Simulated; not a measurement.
SrTl: course of a relaxation

Method: DFT r2SCAN, scalar-relativistic, plane waves, PAW. (500 eV cutoff, 10×10×10 k-mesh, Gaussian smearing of 0.10 eV, no spin polarisation)

What was changed: relaxed at 5 GPa.

Spin–orbit coupling is left out, which can shift energies with elements as heavy as these.

Other phases may be more stable at this pressure.

Command:

```bash
dft run input.yaml --threads 1 --pin off --max-ram 2560MiB --backend cpu --events-out ev --progress --plain --runs-dir out
```

Input:

```yaml
crystal:
  lattice:
    - [3.891609777, 0.0, 0.0]
    - [0.0, 3.891609777, 0.0]
    - [0.0, 0.0, 3.891609777]
  atoms:
    - { symbol: Sr, position: [0.0, 0.0, 0.0] }
    - { symbol: Tl, position: [0.5, 0.5, 0.5] }
basis:
  ecutwfc: 500
kpoints:
  mp_grid: { grid: [10, 10, 10] }
hamiltonian:
  xc: r2scan
scf:
  occupations: { method: gaussian, width: 0.1 }
output:
  forces: true
  stress: true
  eigenvalues: true
relax:
  adjacent_minimum: "off"
  f_tol: 0.008
  max_steps: 50
  cell: { stress_tol: 0.08, p_target: 5.0 }
```

F is the free energy. Steps run on the plane waves of an earlier cell, but the last one, and at times one on the way, on a freshly chosen basis, so a repeated geometry can differ a little in energy. The relaxation lowers the enthalpy F + PV at the target pressure, so F itself can rise.

Steps:

```json
{"step": "1", "F − F(1) (eV)": "0.0000", "largest force component (eV/Å)": "0.000", "V (Å³/atom)": "29.468", "P (GPa)": "5.41"}
{"step": "2", "F − F(1) (eV)": "-0.0187", "largest force component (eV/Å)": "0.000", "V (Å³/atom)": "29.760", "P (GPa)": "4.89"}
{"step": "3", "F − F(1) (eV)": "-0.0150", "largest force component (eV/Å)": "0.000", "V (Å³/atom)": "29.700", "P (GPa)": "5.00"}
{"step": "4", "F − F(1) (eV)": "-0.0150", "largest force component (eV/Å)": "0.000", "V (Å³/atom)": "29.700", "P (GPa)": "5.00"}
```

Relaxed structure:

```cif
data_structure
_symmetry_space_group_name_H-M 'P 1'
_symmetry_Int_Tables_number 1
_cell_length_a 3.9018
_cell_length_b 3.9018
_cell_length_c 3.9018
_cell_angle_alpha 90.000
_cell_angle_beta 90.000
_cell_angle_gamma 90.000
_cell_volume 59.40
loop_
_atom_site_label
_atom_site_type_symbol
_atom_site_fract_x
_atom_site_fract_y
_atom_site_fract_z
_atom_site_occupancy
Sr1 Sr 0.00000 0.00000 0.00000 1
Tl1 Tl 0.50000 0.50000 0.50000 1
```

Symmetry: Pm-3m, No. 221, cubic system. The conventional cell has a = 3.902 Å, b = 3.902 Å, c = 3.902 Å, α = 90.00°, β = 90.00°, γ = 90.00°. Sr (site symmetry m-3m) has 8 Tl at 3.38 Å as nearest neighbours. Around Tl (site symmetry m-3m) lie 8 Sr at 3.38 Å.

The run converged. It took 29 s on 1 thread of Arm Neoverse V1 (shared host), peak memory 0.48 GiB.